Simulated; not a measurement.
# Band structure of BaSi₂

```
CELL_PARAMETERS angstrom
4.39000 0.00000 0.00000
-2.19500 3.80185 0.00000
0.00000 0.00000 4.83000
ATOMIC_POSITIONS crystal
Ba 0.00000 0.00000 0.00000
Si 0.33333 0.66667 0.50000
Si 0.66667 0.33333 0.50000
```

Atoms are numbered in the order listed.

Conventional cell: a = 4.390 Å, b = 4.390 Å, c = 4.830 Å, α = 90.00°, β = 90.00°, γ = 120.00°. Ba (atom 1) is surrounded by 12 Si at 3.50 Å. Si (atom 2) has 3 Si at 2.53 Å as nearest neighbours.

The cell comes from COD entry 1529990, which wasn't checked; take it as a given geometry.

Spin–orbit coupling is left out, though it moves levels of the heavy atoms by tenths of an eV or more.

These are results of DFT, PBEsol, all-electron LAPW, scalar-relativistic, not measurements.

Sampling and basis: a Γ-centred 9×9×7 k mesh, Fermi–Dirac smearing of 0.05 eV, basis error target 0.5 meV/atom, no spin polarisation.

Points in fractions of the reciprocal vectors of this cell: Γ (0, 0, 0), M (0.5, 0, 0), K (0.333, 0.333, 0), A (0, 0, 0.5), L (0.5, 0, 0.5), H (0.333, 0.333, 0.5). The path joins them by straight lines in the order Γ–M–K–Γ–A–L–H–A–L; legs that retrace an earlier one aren't tabulated. Energies are in eV from the Fermi level.

**Question.** Is there a gap?

**Answer.** none: bands cross the Fermi level, a metal.

**Question.** List the levels between -8 and 2 eV at the symmetry points.

**Answer.** 
Γ: -2.22 (×2), -1.81, -1.61, -0.08, 1.68 (×2)
M: -7.23, -2.79, -1.92, -1.31, 0.67
K: -7.47 (×2), -4.43, -1.14 (×2), 1.78 (×2)
A: -3.75, -1.93 (×2), -1.52, 0.40 (×2)
L: -6.64, -3.29, -1.63, -1.11, 0.08
H: -7.86 (×2), -3.48, -1.08 (×2)

Cost: the run behind this (3 atoms in its input) needed 38 s of wall time on one thread of Intel Xeon Platinum 8488C (Sapphire Rapids), with a peak memory of 0.4 GiB. Command: `dft run input.yaml --threads 1 --pin off --max-ram 4096MiB --backend cpu --events-out ev --progress --plain --runs-dir out`. The host was shared, so the time is rough. The program was a development build.
